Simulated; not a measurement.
A Zn₈Se₁₅ cell: a crystal with Se atoms taken out, relaxed.

```
CELL_PARAMETERS angstrom
-6.05204 6.55419 0.58751
0.19702 6.15534 -7.32124
-6.05120 -0.60461 -7.72264
ATOMIC_POSITIONS crystal
Zn 0.13785 0.49585 0.34160
Zn 0.51735 0.01310 0.06845
Zn 0.62552 0.36577 0.00662
Zn 0.84177 0.99160 0.64841
Zn 0.85207 0.63729 0.02900
Zn 0.49190 0.06569 0.52440
Zn 0.49368 0.52138 0.38483
Zn 0.94886 0.95008 0.00016
Se 0.04739 0.78740 0.83938
Se 0.63641 0.28992 0.30114
Se 0.32195 0.14056 0.73735
Se 0.82429 0.54861 0.32147
Se 0.82417 0.25990 0.82088
Se 0.32843 0.82871 0.24659
Se 0.72401 0.80097 0.62660
Se 0.35928 0.30219 0.06389
Se 0.91618 0.20129 0.35540
Se 0.23578 0.45190 0.57695
Se 0.73830 0.86658 0.24454
Se 0.61388 0.17958 0.77060
Se 0.22304 0.75650 0.09878
Se 0.62655 0.66864 0.91666
Se 0.26095 0.20178 0.35183
```

Theory: DFT PBE, scalar-relativistic, plane waves, PAW.

Settings: cutoff 420 eV, Γ-centred mesh 3×3×3 on the computed 23-atom cell, Gaussian smearing of 0.02 eV; no spin polarisation.

**Question.** Describe its local order.

**Answer.** Counting as bonded all pairs within 1.2 times the summed covalent radii, but none from a metal cation to another cation:

```csv
atom → neighbour,mean count,mean length (Å),spread (Å)
Se → Se,0.93,2.45,0.06
Se → Zn,2.00,2.50,0.06
Zn → Se,3.75,2.50,0.06
```

Angles between all pairs of such bonds at an atom (mean ± spread): 100 ± 9° at Se, 110 ± 14° at Zn.

**Question.** Does it have a gap?

**Answer.** It has a gap on the mesh of 1.62 eV. Levels at Γ next to the Fermi level (eV from it): -1.47, -1.33, -1.25, -1.22, -1.13, -0.92, 1.12, 1.21, 1.40, 1.57, 1.63, 1.70. It lies 0.35 eV/atom below the elements' standard states (static lattices, no corrections for gases).

The final mesh leaves forces up to 0.12 eV/Å and stresses up to 0.1 GPa: the relaxation ran on a coarser mesh, so the cell's shape, its bonds and its energy belong partly to that mesh.

The gap is read on a mesh, which can miss the band edges, so it can be too wide.

Cost: 2 runs of about 31 core-minutes in all (earlier runs that led there not counted), on Intel Xeon 6975P-C (Granite Rapids) (shared hosts).